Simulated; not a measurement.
## GaP: from supercell energies to defect levels (H interstitial)

The calculation used DFT PBE, scalar-relativistic, plane waves, PAW. (420 eV cutoff, 2×2×2 k-mesh, shifted by half a step, Gaussian smearing of 0.01 eV, collinear spin in charge 0 alone)

Host crystal, relaxed:

```cif
data_structure
_symmetry_space_group_name_H-M 'P 1'
_symmetry_Int_Tables_number 1
_cell_length_a 3.8811
_cell_length_b 3.8811
_cell_length_c 6.3938
_cell_angle_alpha 90.000
_cell_angle_beta 90.000
_cell_angle_gamma 120.000
_cell_volume 83.41
loop_
_atom_site_label
_atom_site_type_symbol
_atom_site_fract_x
_atom_site_fract_y
_atom_site_fract_z
_atom_site_occupancy
Ga1 Ga 0.66667 0.33333 0.49995 1
Ga2 Ga 0.33333 0.66667 0.99995 1
P1 P 0.66667 0.33333 0.87405 1
P2 P 0.33333 0.66667 0.37405 1
```

The H interstitial was set at (0.000, 0.000, 0.429) of the host cell, in a supercell of 48 sites (1001 Å³), relaxed at fixed cell in each charge q. In charges 0, -1 some atom moved by up to 2.0 Å, so the relaxed defect can differ in kind from the start: near the site, 3 P at 2.27 Å, 3 Ga at 2.29 Å became 3 P at 2.32 Å, 3 Ga at 2.73 Å, 3 Ga at 2.79 Å (charge 0); 3 Ga at 2.14 Å (charge -1). The host's Kohn–Sham gap is 1.29 eV and its static dielectric constant 12.4 (mean). For each charge: the supercell's free energy over the neutral one with q electrons exchanged at the valence band top, F(q) − F(0) + qE_v; the image-charge term; and the term that aligns the potential far from the defect with the host's.

```csv
q,F(q) − F(0) + qE_v (eV),image charge (eV),alignment (eV)
+1,-0.210,0.164,-0.017
0,0.000,0.000,0.000
-1,0.175,0.164,-0.047
```

Add the terms and find the levels between neighbouring charges, ε(q/q′) = [A(q′) − A(q)]/(q − q′), with and without the two corrections.

A(q): -0.062 eV for +1, 0.000 eV for 0, 0.293 eV for -1.
| level | corrected (eV over E_v) | uncorrected (eV) |
| --- | --- | --- |
| (+1/0) | 0.06 | 0.21 |
| (0/-1) | 0.29 | 0.17 |

As a check, a point charge in a simple cubic cell of this volume has q²αe²/(2εL) = 0.164 q² eV (e² = 14.40 eV Å, α = 2.837, L = 10.00 Å); the shape of the real cell and the anisotropy of ε can change it somewhat. The term grows as q², so it pushes donor levels down and acceptor levels up.

Which of these charges is lowest with the Fermi level at the valence band top, at mid-gap and at the conduction band bottom?

The line A(q) + qE_F that lies lowest gives the charge: +1 at E_F = 0.00 eV, -1 at E_F = 0.64 eV, -1 at E_F = 1.29 eV. Charges beyond those computed could lie lower near the band edges.

The neutral defect forms at 2.10 eV with atoms taken from and returned to the elements. What are the formation energies at those three Fermi levels, and what share of sites would hold the defect at 1200 K with E_F at mid-gap, if the host still stood at that temperature?

E_f = E_f(0) + A(q) + qE_F = 2.04, 1.75, 1.11 eV. In the dilute limit the share is exp(−E_f/k_BT) = exp(−1.750/0.1034) = 4.5×10⁻⁸, leaving out degeneracy and vibrational entropy. This is the H-rich limit; a poorer supply of H, or a competing compound of it, raises E_f. The small cell and the narrow Kohn–Sham gap leave errors of tenths of an eV or more, which change the share by orders of magnitude.

Time and hardware: 7 of the runs behind this (inputs of 2 to 49 atoms) needed 4.1 s to 6.2 min of wall time each (median 28 s), on 1 to 4 threads of Intel Xeon 6975P-C (Granite Rapids), where recorded. For example: PBE single point (48 atoms), 14 s on 4 threads; PBE relaxation (3 runs, 49 atoms), 96 s to 6.2 min each on 4 threads. Launch command of the longest: `dft run input.yaml --threads 4 --pin off --max-ram 6144MiB --backend cpu --events-out ev --progress --plain --runs-dir out`. This isn't a like-for-like benchmark. Some machines were shared, so the times are rough. The program was a development build.
